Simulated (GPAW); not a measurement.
# GaSb (F-43m) in GPAW: settings compared

The runs below take GaSb through band structure, equation of state, with LDA, MS2, PBE, revPBE+D3(BJ).

Everything below comes from runs of GPAW 26.7.0. Logs are shortened: lines on timing, memory, paths and dates and some standing lists are left out, and cuts for length are marked. The log counts tension as positive stress, the text compression.

**Experimental background.**

From a printed reference work, data compilation, for a bulk crystal of GaSb at 4.2 K: band gap 0.811 eV (direct).

How close the calculation comes is told below.

## (1) Starting point

It takes space group F-43m (No. 216, cubic). Conventional cell: a = 6.118 Å, b = 6.118 Å, c = 6.118 Å, α = 90.00°, β = 90.00°, γ = 90.00°. Sb (site symmetry -43m) has 4 Ga at 2.65 Å as nearest neighbours. Around Ga (site symmetry -43m) lie 4 Sb at 2.65 Å.

## (2) Band structure, LDA

Contents of run.py:

```python
from ase.dft.bandgap import bandgap
from ase.io import read, write
from ase.units import GPa
from gpaw import GPAW, PW, setup_paths

setup_paths.insert(0, '.')

atoms = read('POSCAR')

calc = GPAW(mode=PW(600),
            xc='LDA',
            kpts={'size': (6, 6, 6), 'gamma': True},
            occupations={'name': 'fermi-dirac', 'width': 0.05},
            setups={'Ga': 'jth', 'Sb': 'jth'},
            nbands=-9,
            convergence={'density': 1e-05, 'energy': 1e-05},
            maxiter=150,
            txt='gpaw.txt')
atoms.calc = calc
energy = atoms.get_potential_energy()
forces = atoms.get_forces()
stress = atoms.get_stress()
calc.write('gs.gpw')
write('result.traj', atoms)
print(f'Energy: {energy:.6f} eV')
print('Forces (eV/A):')
print(forces.round(4))
print('Stress (GPa):', (stress / GPa).round(3))
print('Fermi level:', round(calc.get_fermi_level(), 4), 'eV')
print(f'Gap: {bandgap(calc)[0]:.4f} eV, direct: {bandgap(calc, direct=True)[0]:.4f} eV')

path = atoms.cell.bandpath('GXWKGLUWLK,UX', npoints=100, eps=1e-4)
bs_calc = calc.fixed_density(kpts=path, symmetry='off', nbands=-20,
                             convergence={'bands': 'CBM+6.0', 'eigenstates': 1e-6}, txt='bands.txt')
bs = bs_calc.band_structure()
bs.write('bs.json')
print(f'Gap on the path: {bandgap(bs_calc)[0]:.4f} eV')
```

Contents of POSCAR:

```
GaSb
1.0
    0.0000000000      3.0590000000      3.0590000000
    3.0590000000      0.0000000000      3.0590000000
    3.0590000000      3.0590000000      0.0000000000
Sb Ga
1 1
Direct
    0.7500000000      0.7500000000      0.7500000000
    0.0000000000      0.0000000000      0.0000000000
```

Potentials or basis: JTH PAW 2.0, LDA, pw.

On the command line:

```bash
> OMP_NUM_THREADS=1 python run.py
```

gpaw.txt:

```text
__  _  _
 | _ |_)|_||  |
 |__||  | ||/\| - 26.7.0

Input parameters:
  mode=PW(ecut=600.0),
  convergence={'density': 1e-05, 'energy': 1e-05},
  kpts=MonkhorstPack(size=(6, 6, 6), gamma=True),
  maxiter=150,
  nbands=-9,
  occupations=Occupations(name='fermi-dirac', width=0.05),
  setups={'Ga': 'jth', 'Sb': 'jth'},
  xc=XC(name='LDA')

Diagonalizing LCAO Hamiltonian
Converting LCAO to pw mode

                     Sb

       Ga

Atoms  # Å, Bohr magnetons
|   | symbol |        x |        y |        z |    initial magnetic moments |
|---|--------|----------|----------|----------|-----------------------------|
| 0 |     Sb | 4.588500 | 4.588500 | 4.588500 | ( 0.0000,  0.0000,  0.0000) |
| 1 |     Ga | 0.000000 | 0.000000 | 0.000000 | ( 0.0000,  0.0000,  0.0000) |

Unit cell  # Å
| periodic |        x |        y |        z |  lengths |    angles |
|----------|----------|----------|----------|----------|-----------|
|      yes | 0.000000 | 3.059000 | 3.059000 | 4.326079 | 60.000000 |
|      yes | 3.059000 | 0.000000 | 3.059000 | 4.326079 | 60.000000 |
|      yes | 3.059000 | 3.059000 | 0.000000 | 4.326079 | 60.000000 |

Number of symmetries: 24
Symmetry operations  # r_c * U_cc + t_c -> r_c
|    | kind |            matrix            |
|----|------|------------------------------|
|  0 |  E   |  1, 0, 0,  0, 1, 0,  0, 0, 1 |
|  1 |  σ   |  1, 0, 0,  0, 0, 1,  0, 1, 0 |
|  2 |  σ   |  1, 0,-1,  0, 1,-1,  0, 0,-1 |
|  3 |  C3  |  1, 0,-1,  0, 0,-1,  0, 1,-1 |
|  4 |  C3  |  1,-1, 0,  0,-1, 1,  0,-1, 0 |
|  5 |  σ   |  1,-1, 0,  0,-1, 0,  0,-1, 1 |
|  6 |  σ   |  0, 1, 0,  1, 0, 0,  0, 0, 1 |
|  7 |  C3  |  0, 1, 0,  0, 0, 1,  1, 0, 0 |
|  8 |  C2  |  0, 1,-1,  1, 0,-1,  0, 0,-1 |
|  9 |  S4  |  0, 1,-1,  0, 0,-1,  1, 0,-1 |
| 10 |  C3  |  0, 0, 1,  1, 0, 0,  0, 1, 0 |
| 11 |  σ   |  0, 0, 1,  0, 1, 0,  1, 0, 0 |
| 12 |  S4  |  0, 0,-1,  1, 0,-1,  0, 1,-1 |
| 13 |  C3  |  0, 0,-1,  0, 1,-1,  1, 0,-1 |
| 14 |  S4  |  0,-1, 1,  1,-1, 0,  0,-1, 0 |
| 15 |  C2  |  0,-1, 1,  0,-1, 0,  1,-1, 0 |
| 16 |  C3  |  0,-1, 0,  1,-1, 0,  0,-1, 1 |
| 17 |  S4  |  0,-1, 0,  0,-1, 1,  1,-1, 0 |
| 18 |  S4  | -1, 1, 0, -1, 0, 1, -1, 0, 0 |
| 19 |  C3  | -1, 1, 0, -1, 0, 0, -1, 0, 1 |
| 20 |  C3  | -1, 0, 1, -1, 1, 0, -1, 0, 0 |
| 21 |  S4  | -1, 0, 1, -1, 0, 0, -1, 1, 0 |
| 22 |  σ   | -1, 0, 0, -1, 1, 0, -1, 0, 1 |
| 23 |  C2  | -1, 0, 0, -1, 0, 1, -1, 1, 0 |

BZ-sampling:
  Number of BZ points: 216
  Number of IBZ points: 16

  Monkhorst-Pack size: [6, 6, 6]
  Monkhorst-Pack shift: [0.08333333333333333, 0.08333333333333333, 0.08333333333333333]

K-points  # in reciprocal-cell coordinates
|     |                                coordinates |     weight |
|-----|--------------------------------------------|------------|
|   0 | (  0.00000000,   0.00000000,   0.00000000) | 0.00462963 |
|   1 | (  0.16666667,   0.16666667,   0.00000000) | 0.02777778 |
|   2 | (  0.16666667,   0.16666667,   0.16666667) | 0.03703704 |
|   3 | (  0.33333333,   0.16666667,   0.16666667) | 0.05555556 |
|   4 | (  0.33333333,   0.33333333,  -0.33333333) | 0.05555556 |
|   5 | (  0.33333333,   0.33333333,   0.00000000) | 0.02777778 |
|   6 | (  0.33333333,   0.33333333,   0.16666667) | 0.11111111 |
|   7 | (  0.33333333,   0.33333333,   0.33333333) | 0.03703704 |
|   8 | (  0.50000000,   0.33333333,  -0.33333333) | 0.11111111 |
|   9 | (  0.50000000,   0.33333333,  -0.16666667) | 0.05555556 |
| ... |                                            |            |
|  15 | (  0.50000000,   0.50000000,   0.50000000) | 0.01851852 |

Plane wave coefficients: 1932
Cutoff: 600.0 eV

Spin-components: 1 (collinear spins)
Bands:           23
Projectors:      12
Spin-degeneracy: 2
Datatype:        complex128

Parallelization:
  kpt:    1
  domain: 1
  band:   1

Density:
  Valence electrons: 28.0
  Components: 1
  Grid points: [25 25 25]
  Charge: 0.0  # |e|

Potential:
  Grid points: [25 25 25]

species:
  Sb:
    name:    Antimony
    Z:       51.0
    valence: 15
    core:    36
    charge:  0.0  # [|e|]
    compensation charges:
      type: bessel
      rc: 1.06  # [Å]
      lmax: 2
    cutoffs:
      filter: 1.27  # [Å]
      core: 2.24  # [Å]
    projectors
    | kind |    occ | energy [eV] | rcut [Å] |
    |------|--------|-------------|----------|
    |   5s |  2.000 |     -13.085 |    1.061 |
    |    s |        |      27.211 |    0.954 |
    |   5p |  3.000 |      -4.993 |    1.221 |
    |    p |        |      40.817 |    1.221 |
    |   4d | 10.000 |     -33.558 |    1.221 |
    |    d |        |       6.803 |    1.221 |

    Using partial waves for Sb as LCAO basis

  Ga:
    name:    Gallium
    Z:       31.0
    valence: 13
    core:    18
    charge:  0.0  # [|e|]
    compensation charges:
      type: bessel
      rc: 0.96  # [Å]
      lmax: 2
    cutoffs:
      filter: 1.11  # [Å]
      core: 2.14  # [Å]
    projectors
    | kind |    occ | energy [eV] | rcut [Å] |
    |------|--------|-------------|----------|
    |   4s |  2.000 |      -9.170 |    1.113 |
    |    s |        |      40.817 |    1.113 |
    |   4p |  1.000 |      -2.733 |    1.113 |
    |    p |        |      27.211 |    1.113 |
    |   3d | 10.000 |     -19.407 |    1.006 |
    |    d |        |       0.000 |    1.006 |

    Using partial waves for Ga as LCAO basis

Reference energy: -229040.675806  # eV

eigensolver:
  PPCG
  Converge bands: occupied
  niter=2

density mixing:
  MSR1-Mixer
  Pratt-step length: 0.05
  Maximum mixing coefficient: 0.75
  Old densities: 10
  SVD Regularization: 0.005
  Good broyden scale: 1.0
  Trust region scale: 1.0
  Backstep threshold: 4.0
  History deletion threshold: 6.0
  Fourier metric: weight=20.0, sigma=0.015

occupation numbers:
  Fermi-Dirac:
    width: 0.0500  # eV

poisson solver:
  ecut: 4800.0  # eV

xc functional:
  name: None

convergence criteria:
- Maximum integral of absolute [dens]ity change: 1e-05 electrons / valence electron
- Maximum [total energy] change in last 3 cyles: 1e-05 eV / valence electron
- Maximum integral of absolute [eigenst]ate change: 4e-08 eV^2 / valence electron
maximum number of iterations: 150

SCF iterations
|iter     | |      energy | eigst |  dens |
|---------|-|-------------|-------|-------|
|iter:   1| |   -8.587742 | -0.78 |       |
|iter:   2| |   -8.575544 | -2.97 | -1.46 |
|iter:   3| |   -8.486844 | -2.88 | -1.48 |
|iter:   4| |   -8.483773 | -3.65 | -2.10 |
|iter:   5| |   -8.483598 | -4.90 | -2.83 |
|iter:   6| |   -8.483604c| -5.77 | -3.20 |
|iter:   7| |   -8.483604c| -7.25 | -4.07 |
|iter:   8| |   -8.483604c| -7.77c| -4.57 |
|iter:   9| |   -8.483604c| -8.20c| -5.56c|

Converged in 9 steps
Energy contributions relative to reference atoms: (reference = -229040.675806)

Energy contributions:
  Kinetic:           6.519143
  Coulomb:          -5.242334
  Zero:             -0.048155
  External:          0.000000
  Xc:               -9.711748
  Entropy:          -0.001018
  Spinorbit:         0.000000
  ----------------------------
  Free energy:      -8.484113
  Extrapolated:     -8.483604

dipole moment: (-10.444528, -10.444528, -10.444528)  # |e|*Ang

Fermi level: 4.318
Eigenvalues  # (at kpt = [0.000, 0.000, 0.000])
| band index |      eig [eV] | occ [0-2] |
|------------|---------------|-----------|
|          0 |       -24.362 |     2.000 |
|        ... |               |           |
|          7 |       -10.830 |     2.000 |
|          8 |       -10.783 |     2.000 |
|          9 |       -10.783 |     2.000 |
|         10 |        -7.254 |     2.000 |
|         11 |         4.100 |     1.975 |
|         12 |         4.284 |     1.324 |
[... 8 lines left out ...]
|         21 |        13.729 |     0.000 |
|         22 |        13.729 |     0.000 |

No gap
No difference between direct/indirect transitions

Forces  # eV/Ang
|        x |        y |       z |
|----------|----------|---------|
|  0.00000 | -0.00000 | 0.00000 |  # Sb   0
| -0.00000 |  0.00000 | 0.00000 |  # Ga   1

Stress tensor  # eV/Ang^3
|         x |         y |         z |
|-----------|-----------|-----------|
|  0.010918 | -0.000000 | -0.000000 |
| -0.000000 |  0.010918 |  0.000000 |
| -0.000000 |  0.000000 |  0.010918 |

# Writing to gs.gpw (mode='')
```

Run time: 53 s. Hardware: 1 thread of Arm Neoverse V2, shared host; peak memory 0.33 GiB.

What came out:

| Item | Value |
| --- | --- |
| Free energy | -8.4841 eV |
| Pressure | -1.7 GPa |
| Band gap along the path | none (metal or under the smearing width) |

Levels at the corners of the path, in eV from the Fermi level:
| point | band 11 | band 12 | band 13 | band 14 | band 15 | band 16 | band 17 | band 18 |
| --- | --- | --- | --- | --- | --- | --- | --- | --- |
| Γ | -11.57 | -0.22 | -0.03 | -0.03 | -0.03 | 2.74 | 2.74 | 2.74 |
| X | -9.14 | -6.88 | -2.60 | -2.60 | 0.81 | 1.14 | 8.59 | 8.59 |
| W | -9.10 | -6.75 | -3.39 | -3.17 | 3.58 | 4.23 | 4.31 | 4.69 |
| K | -9.21 | -6.70 | -3.65 | -2.22 | 1.30 | 3.78 | 6.49 | 6.76 |
| Γ | -11.57 | -0.22 | -0.03 | -0.03 | -0.03 | 2.74 | 2.74 | 2.74 |
| L | -9.96 | -6.44 | -1.18 | -1.18 | 0.25 | 3.71 | 3.71 | 6.30 |
| U | -9.21 | -6.70 | -3.65 | -2.22 | 1.30 | 3.78 | 6.49 | 6.76 |
| W | -9.10 | -6.75 | -3.39 | -3.17 | 3.58 | 4.23 | 4.31 | 4.69 |
| L | -9.96 | -6.44 | -1.18 | -1.18 | 0.25 | 3.71 | 3.71 | 6.30 |
| K | -9.21 | -6.70 | -3.65 | -2.22 | 1.30 | 3.78 | 6.49 | 6.76 |
| U | -9.21 | -6.70 | -3.65 | -2.22 | 1.30 | 3.78 | 6.49 | 6.76 |
| X | -9.14 | -6.88 | -2.60 | -2.60 | 0.81 | 1.14 | 8.59 | 8.59 |

Caveat: the program truncates these outside data sets; spin-orbit coupling is left out, which moves the levels of the heavy elements; this crystal is a semiconductor, whose small gap the functional closes, so the metal is an error of the method.

## (3) Equation of state, MS2

Contents of run.py:

```python
import spglib
from ase import Atoms
from ase.eos import EquationOfState
from ase.io import Trajectory, read
from ase.units import GPa
from gpaw import GPAW, PW

atoms = read('GaSb.cif')
cell, positions, numbers = spglib.find_primitive(
    (atoms.cell[:], atoms.get_scaled_positions(), atoms.numbers), symprec=1e-4)
atoms = Atoms(numbers, cell=cell, scaled_positions=positions, pbc=True)

traj = Trajectory('eos.traj', 'w')
volumes, energies = [], []
for x in [0.94, 0.96, 0.98, 1.0, 1.02, 1.04, 1.06]:
    a = atoms.copy()
    a.set_cell(atoms.cell * x**(1 / 3), scale_atoms=True)
    calc = GPAW(mode=PW(600),
                xc='MGGA_X_MS2+GGA_C_REGTPSS',
                kpts={'size': (6, 6, 6), 'gamma': True},
                occupations={'name': 'fermi-dirac', 'width': 0.05},
                nbands=18,
                convergence={'density': 1e-05, 'energy': 1e-05},
                maxiter=150,
                txt=f'eos-{x:.2f}.txt')
    a.calc = calc
    energies.append(a.get_potential_energy(force_consistent=True))
    volumes.append(a.get_volume())
    p = -a.get_stress()[:3].mean() / GPa
    calc.write(f'eos-{x:.2f}.gpw')
    traj.write(a)
    print(f'{x:.2f} {volumes[-1]:10.4f} A^3 {energies[-1]:14.6f} eV {p:9.3f} GPa', flush=True)

v0, e0, B = EquationOfState(volumes, energies, eos='birchmurnaghan').fit()
print(f'V0 = {v0:.4f} A^3, E0 = {e0:.6f} eV, B0 = {B / GPa:.2f} GPa')
```

Contents of GaSb.cif:

```cif
data_GaSb
_cell_length_a 6.11800000
_cell_length_b 6.11800000
_cell_length_c 6.11800000
_cell_angle_alpha 90.00000000
_cell_angle_beta 90.00000000
_cell_angle_gamma 90.00000000
_space_group_name_H-M_alt 'F-43m'
_space_group_name_Hall 'F -4 2 3'
_space_group_IT_number 216
loop_
_space_group_symop_operation_xyz
'x,y,z'
'y,-x,-z'
'-x,-y,z'
'-y,x,-z'
'x,-y,-z'
'y,x,z'
'-x,y,-z'
'-y,-x,z'
'z,x,y'
'-z,y,-x'
'z,-x,-y'
'-z,-y,x'
'-z,x,-y'
'z,y,x'
'-z,-x,y'
'z,-y,-x'
'y,z,x'
'-x,-z,y'
'-y,z,-x'
'x,-z,-y'
'-y,-z,x'
'x,z,y'
'y,-z,-x'
'-x,z,-y'
'x,y+1/2,z+1/2'
'y,-x+1/2,-z+1/2'
'-x,-y+1/2,z+1/2'
'-y,x+1/2,-z+1/2'
'x,-y+1/2,-z+1/2'
'y,x+1/2,z+1/2'
'-x,y+1/2,-z+1/2'
'-y,-x+1/2,z+1/2'
'z,x+1/2,y+1/2'
'-z,y+1/2,-x+1/2'
'z,-x+1/2,-y+1/2'
'-z,-y+1/2,x+1/2'
'-z,x+1/2,-y+1/2'
'z,y+1/2,x+1/2'
'-z,-x+1/2,y+1/2'
'z,-y+1/2,-x+1/2'
'y,z+1/2,x+1/2'
'-x,-z+1/2,y+1/2'
'-y,z+1/2,-x+1/2'
'x,-z+1/2,-y+1/2'
'-y,-z+1/2,x+1/2'
'x,z+1/2,y+1/2'
'y,-z+1/2,-x+1/2'
'-x,z+1/2,-y+1/2'
'x+1/2,y,z+1/2'
'y+1/2,-x,-z+1/2'
'-x+1/2,-y,z+1/2'
'-y+1/2,x,-z+1/2'
'x+1/2,-y,-z+1/2'
'y+1/2,x,z+1/2'
'-x+1/2,y,-z+1/2'
'-y+1/2,-x,z+1/2'
'z+1/2,x,y+1/2'
'-z+1/2,y,-x+1/2'
'z+1/2,-x,-y+1/2'
'-z+1/2,-y,x+1/2'
'-z+1/2,x,-y+1/2'
'z+1/2,y,x+1/2'
'-z+1/2,-x,y+1/2'
'z+1/2,-y,-x+1/2'
'y+1/2,z,x+1/2'
'-x+1/2,-z,y+1/2'
'-y+1/2,z,-x+1/2'
'x+1/2,-z,-y+1/2'
'-y+1/2,-z,x+1/2'
'x+1/2,z,y+1/2'
'y+1/2,-z,-x+1/2'
'-x+1/2,z,-y+1/2'
'x+1/2,y+1/2,z'
'y+1/2,-x+1/2,-z'
'-x+1/2,-y+1/2,z'
'-y+1/2,x+1/2,-z'
'x+1/2,-y+1/2,-z'
'y+1/2,x+1/2,z'
'-x+1/2,y+1/2,-z'
'-y+1/2,-x+1/2,z'
'z+1/2,x+1/2,y'
'-z+1/2,y+1/2,-x'
'z+1/2,-x+1/2,-y'
'-z+1/2,-y+1/2,x'
'-z+1/2,x+1/2,-y'
'z+1/2,y+1/2,x'
'-z+1/2,-x+1/2,y'
'z+1/2,-y+1/2,-x'
'y+1/2,z+1/2,x'
'-x+1/2,-z+1/2,y'
'-y+1/2,z+1/2,-x'
'x+1/2,-z+1/2,-y'
'-y+1/2,-z+1/2,x'
'x+1/2,z+1/2,y'
'y+1/2,-z+1/2,-x'
'-x+1/2,z+1/2,-y'
loop_
_atom_site_label
_atom_site_type_symbol
_atom_site_symmetry_multiplicity
_atom_site_Wyckoff_symbol
_atom_site_fract_x
_atom_site_fract_y
_atom_site_fract_z
_atom_site_occupancy
Sb1 Sb 4 c 0.2500000000 0.2500000000 0.2500000000 1
Ga1 Ga 4 a 0.0000000000 0.0000000000 0.0000000000 1
```

Potentials or basis: GPAW PAW data sets (gpaw-data 1.2.1), pw.

On the command line:

```bash
> OMP_NUM_THREADS=1 python run.py
```

What it wrote:

```text
__  _  _
 | _ |_)|_||  |
 |__||  | ||/\| - 26.7.0

Input parameters:
  mode=PW(ecut=600.0),
  convergence={'density': 1e-05, 'energy': 1e-05},
  kpts=MonkhorstPack(size=(6, 6, 6), gamma=True),
  maxiter=150,
  nbands=18,
  occupations=Occupations(name='fermi-dirac', width=0.05),
  xc=XC(name='MGGA_X_MS2+GGA_C_REGTPSS')

Diagonalizing LCAO Hamiltonian
Converting LCAO to pw mode

            Sb

       Ga

Atoms  # Å, Bohr magnetons
|   | symbol |        x |        y |        z |    initial magnetic moments |
|---|--------|----------|----------|----------|-----------------------------|
| 0 |     Sb | 1.498277 | 1.498277 | 1.498277 | ( 0.0000,  0.0000,  0.0000) |
| 1 |     Ga | 0.000000 | 0.000000 | 0.000000 | ( 0.0000,  0.0000,  0.0000) |

Unit cell  # Å
| periodic |        x |        y |        z |  lengths |    angles |
|----------|----------|----------|----------|----------|-----------|
|      yes | 0.000000 | 2.996554 | 2.996554 | 4.237767 | 60.000000 |
|      yes | 2.996554 | 0.000000 | 2.996554 | 4.237767 | 60.000000 |
|      yes | 2.996554 | 2.996554 | 0.000000 | 4.237767 | 60.000000 |

Number of symmetries: 24
Symmetry operations  # r_c * U_cc + t_c -> r_c
|    | kind |            matrix            |
|----|------|------------------------------|
|  0 |  E   |  1, 0, 0,  0, 1, 0,  0, 0, 1 |
|  1 |  σ   |  1, 0, 0,  0, 0, 1,  0, 1, 0 |
|  2 |  σ   |  1, 0,-1,  0, 1,-1,  0, 0,-1 |
|  3 |  C3  |  1, 0,-1,  0, 0,-1,  0, 1,-1 |
[... 147 lines left out ...]
- Maximum integral of absolute [dens]ity change: 1e-05 electrons / valence electron
- Maximum [total energy] change in last 3 cyles: 1e-05 eV / valence electron
- Maximum integral of absolute [eigenst]ate change: 4e-08 eV^2 / valence electron
maximum number of iterations: 150

SCF iterations
|iter     | |      energy | eigst |  dens |
|---------|-|-------------|-------|-------|
|iter:   1| |   -7.566113 | +0.28 |       |
|iter:   2| |   -1.445395 | +0.11 | -1.24 |
|iter:   3| |   -1.417748 | -2.16 | -1.30 |
|iter:   4| |   -1.431500 | -2.38 | -1.43 |
|iter:   5| |   -1.463495 | -1.94 | -1.66 |
|iter:   6| |   -1.458416 | -2.62 | -1.72 |
|iter:   7| |   -1.450889 | -4.20 | -1.79 |
|iter:   8| |   -1.443641 | -3.93 | -1.89 |
|iter:   9| |   -1.440620 | -3.83 | -2.10 |
|iter:  10| |   -1.440216 | -4.10 | -2.51 |
|iter:  11| |   -1.440215 | -5.03 | -3.28 |
|iter:  12| |   -1.440216c| -6.24 | -4.33 |
|iter:  13| |   -1.440216c| -7.77c| -4.99 |
|iter:  14| |   -1.440216c| -8.82c| -5.76c|

Converged in 14 steps
Energy contributions relative to reference atoms: (reference = -229166.229777)

Energy contributions:
  Kinetic:          13.019017
  Coulomb:         -10.318648
  Zero:             -0.052725
  External:          0.000000
  Xc:               -4.087851
  Entropy:          -0.000020
  Spinorbit:         0.000000
  ----------------------------
  Free energy:      -1.440226
  Extrapolated:     -1.440216

dipole moment: (-20.046958, -20.046958, -20.046958)  # |e|*Ang

Fermi level: 5.740
Eigenvalues  # (at kpt = [0.000, 0.000, 0.000])
| band index |      eig [eV] | occ [0-2] |
|------------|---------------|-----------|
|          0 |       -23.764 |     2.000 |
|          1 |       -23.764 |     2.000 |
|          2 |       -23.764 |     2.000 |
|          3 |       -23.744 |     2.000 |
|          4 |       -23.744 |     2.000 |
|          5 |        -6.542 |     2.000 |
[... 10 lines left out ...]
|         16 |        14.997 |     0.000 |
|         17 |        14.997 |     0.000 |

Gap: 0.727 eV
Transition (v -> c):
  (s=0, k=0, n=8, [0.00, 0.00, 0.00]) -> (s=0, k=15, n=9, [0.50, 0.50, 0.50])
Direct/indirect transitions are different
Direct gap: 0.855 eV
Transition at: (s=0, k=0, n=8, [0.00, 0.00, 0.00])

Stress tensor  # eV/Ang^3
|         x |         y |         z |
|-----------|-----------|-----------|
| -0.022990 | -0.000000 |  0.000000 |
| -0.000000 | -0.022990 |  0.000000 |
|  0.000000 |  0.000000 | -0.022990 |

# Writing to eos-0.94.gpw (mode='')
```

Run time: 3.8 min. Hardware: 1 thread of Arm Neoverse V2, shared host; peak memory 0.88 GiB.

Results:

```
Equilibrium volume : 28.54 Å³/atom (rough: see the caveat)
Bulk modulus       : 54 GPa (rough)
```

Energy against volume, from the lowest point:
| volume (Å³/atom) | energy (meV/atom) |
| --- | --- |
| 26.907 | 17.77 |
| 27.480 | 7.16 |
| 28.052 | 1.40 |
| 28.625 | 0.00 |
| 29.197 | 2.45 |
| 29.770 | 8.28 |
| 30.342 | 17.00 |

Caveat: the PAW data sets were made with another functional, which shifts forces and pressure a little.

[end of part 1 of 2]
